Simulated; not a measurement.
# HfO2: the cost of one run

Method: DFT r2SCAN, scalar-relativistic, plane waves, PAW.

2 further runs of the same task are left out: 2 set aside as unsound or not needed. Runs told in other sessions of the task aren't counted.

**1. Starting point**

It takes space group P2_1/c (No. 14, monoclinic). The conventional cell has a = 5.114 Å, b = 5.182 Å, c = 5.295 Å, α = 90.00°, β = 99.46°, γ = 90.00°. Hf (site symmetry 1) is surrounded by 7 O at 2.04 to 2.25 Å. O (site symmetry 1) is surrounded by 4 Hf at 2.14 to 2.25 Å. O (site symmetry 1) has 3 Hf at 2.04 to 2.14 Å in its first shell of neighbours.

Structure file:

```cif
data_structure
_symmetry_space_group_name_H-M 'P 1'
_symmetry_Int_Tables_number 1
_cell_length_a 5.1142
_cell_length_b 5.1817
_cell_length_c 5.2955
_cell_angle_alpha 90.000
_cell_angle_beta 99.465
_cell_angle_gamma 90.000
_cell_volume 138.42
loop_
_atom_site_label
_atom_site_type_symbol
_atom_site_fract_x
_atom_site_fract_y
_atom_site_fract_z
_atom_site_occupancy
Hf1 Hf 0.27620 0.04183 0.20821 1
Hf2 Hf 0.72380 0.54183 0.29179 1
Hf3 Hf 0.72380 0.95817 0.79179 1
Hf4 Hf 0.27620 0.45817 0.70821 1
O1 O 0.44795 0.75765 0.47850 1
O2 O 0.55205 0.25765 0.02150 1
O3 O 0.55205 0.24235 0.52150 1
O4 O 0.44795 0.74235 0.97850 1
O5 O 0.07006 0.33377 0.34402 1
O6 O 0.92994 0.83377 0.15598 1
O7 O 0.92994 0.66623 0.65598 1
O8 O 0.07006 0.16623 0.84402 1
```

This cell was relaxed beforehand with the same method: volume 11.54 Å³/atom, gap on the mesh 4.59 eV.

**2. Static run: bands, density of states and charges**

Input file input.yaml:

```yaml
crystal:
  lattice:
    - [5.1141923542, 0.0, -0.006249691]
    - [0.0, 5.1817225196, 0.0]
    - [-0.8643909952, 0.0, 5.2244556562]
  atoms:
    - { symbol: Hf, position: [0.2761998701, 0.0418318844, 0.208210184] }
    - { symbol: Hf, position: [0.7238001299, 0.5418318844, 0.291789816] }
    - { symbol: Hf, position: [0.7238001299, 0.9581681156, 0.791789816] }
    - { symbol: Hf, position: [0.2761998701, 0.4581681156, 0.708210184] }
    - { symbol: O, position: [0.4479533928, 0.7576521439, 0.4784979932] }
    - { symbol: O, position: [0.5520466072, 0.2576521439, 0.0215020068] }
    - { symbol: O, position: [0.5520466072, 0.2423478561, 0.5215020068] }
    - { symbol: O, position: [0.4479533928, 0.7423478561, 0.9784979932] }
    - { symbol: O, position: [0.0700607267, 0.3337739746, 0.344020987] }
    - { symbol: O, position: [0.9299392733, 0.8337739746, 0.155979013] }
    - { symbol: O, position: [0.9299392733, 0.6662260254, 0.655979013] }
    - { symbol: O, position: [0.0700607267, 0.1662260254, 0.844020987] }
basis:
  ecutwfc: 500
kpoints:
  mp_grid: { grid: [6, 6, 6] }
  band_path:
    path:
      - [0.0, 0.0, 0.0]
      - [0.0, 0.5, 0.0]
      - [0.0, 0.5, 0.5]
      - [0.0, 0.0, 0.5]
      - [0.0, 0.0, 0.0]
      - [-0.5, 0.0, 0.5]
      - [-0.5, 0.5, 0.5]
      - [0.0, 0.5, 0.0]
      - [-0.5, 0.5, 0.0]
      - [-0.5, 0.0, 0.0]
      - [0.0, 0.0, 0.0]
    npoints: 10
hamiltonian:
  xc: r2scan
scf:
  occupations: { method: gaussian, width: 0.02 }
  n_extra_bands: 30
output:
  forces: true
  stress: true
  eigenvalues: true
  populations: true
  dos: { projected: true, de: 0.02, nscf_kmesh: { grid: [9, 9, 9] } }
  bader: false
  write_density: true
  write_potential: true
  elf: true
  volumetric_format: npy
```

Launch:

```
$ dft run input.yaml --threads 4 --pin off --max-ram 10240MiB --backend cpu --events-out ev --progress --plain --runs-dir out
```

**Question.** How long does this run take on 4 threads of Intel Xeon at 2.50GHz (Skylake/Cascade Lake), shared host, and how much memory does it need?

About 3.2 min, with a peak of 2.6 GiB.
